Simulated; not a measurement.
What settings do to one calculation: (110) superlattice of 1 and 1 atomic planes of zincblende GaAs and AlAs, in-plane a of GaAs, 4 atoms

unnamed code (PAW, plane waves), atoms fixed. The base input:

```yaml
crystal:
  lattice:
    - [2.830000, -2.830000, 0.000000]
    - [0.000000, 0.000000, 5.660000]
    - [-2.836168, -2.836168, 0.000000]
  atoms:
    - { symbol: Ga, position: [0.993484, 0.003475, 0.999525] }
    - { symbol: As, position: [0.999209, 0.249039, 0.495056] }
    - { symbol: As, position: [0.503366, 0.754147, 0.996468] }
    - { symbol: Al, position: [0.496274, 0.500275, 0.498254] }
kpoints:
  mp_grid: { grid: [4, 3, 4] }
hamiltonian:
  xc: pbesol
scf:
  occupations: { method: fermi_dirac, width: 0.01 }
output:
  forces: true
  eigenvalues: true
  stress: true
  populations: true
```

Command:

```sh
dft run in.yaml --threads 7 --pin off --max-ram 13300MiB --runs-dir r --events-out ev --progress --plain
```

It converged in 7 iterations and 1.2 s of wall time on 7 threads of a Neoverse-V2 processor, on a host shared with other runs; peak host memory 0.59 GiB; largest force component 0.35 eV/Å, pressure 0.25 GPa. The cutoff was the default, 420 eV. The base isn't a converged reference: it has few k points, and its atoms are unrelaxed. Each run below changes the keys shown and caps the iterations.

| run | changed | ending | iterations | free energy less the base (meV per atom) | rms change of forces (eV/Å) | change of pressure (GPa) | wall time (s, shared host) |
| --- | --- | --- | --- | --- | --- | --- | --- |
| 1 | occupations tetrahedron, max_iter 4, k points a 1×1×2 mesh centred on Γ | not converged | – | – | – | – | – |
| 2 | ecutwfc 550 eV, accuracy low, max_iter 50 | converged | 7 | -0.7 | 0.000 | 0.00 | 1.3 CPU |
| 3 | ecutwfc 350 eV, max_iter 100 | converged | 7 | 6.1 | 0.001 | 0.05 | 0.8 CPU |
| 4 | xc pbe, dispersion rvv10, occupations tetrahedron, max_iter 100 | refused | – | – | – | – | – |
| 5 | n_extra_bands 60, max_iter 50 | converged | 6 | 0.0 | 0.000 | 0.00 | 2.3 CPU |
| 6 | mixing beta 0.6, max_iter 70 | converged | 7 | 0.0 | 0.000 | 0.00 | 1 CPU |

Which changes leave the result alone, and which of the same physical model moves the forces most?

The forces move by under 0.002 eV/Å in runs 2, 3, 5, 6. Among the runs with the same functional, charge and dispersion term, none moves them by over 0.01 eV/Å.

Why did some runs give no result?

- run 1: did not converge after 4 iterations: dr2 = 1.57e-3 (threshold 1.00e-7), under the density mixer `msr1`, which `scf.mixing.algorithm: auto` chose by the deck's other keys (type `scf.mixing.algorithm: msr1` to keep it);
- run 4: inconsistent input (hamiltonian.dispersion, hamiltonian.xc): `dispersion: rvv10` has no transferable b for PBE exchange — Sabatini et al. (2013) fitted b=6.3 to rPW86, and the PBE refits of Peng & Perdew (2017) are task-dependent (b=6.6 S22 / b=10.0 layered). …
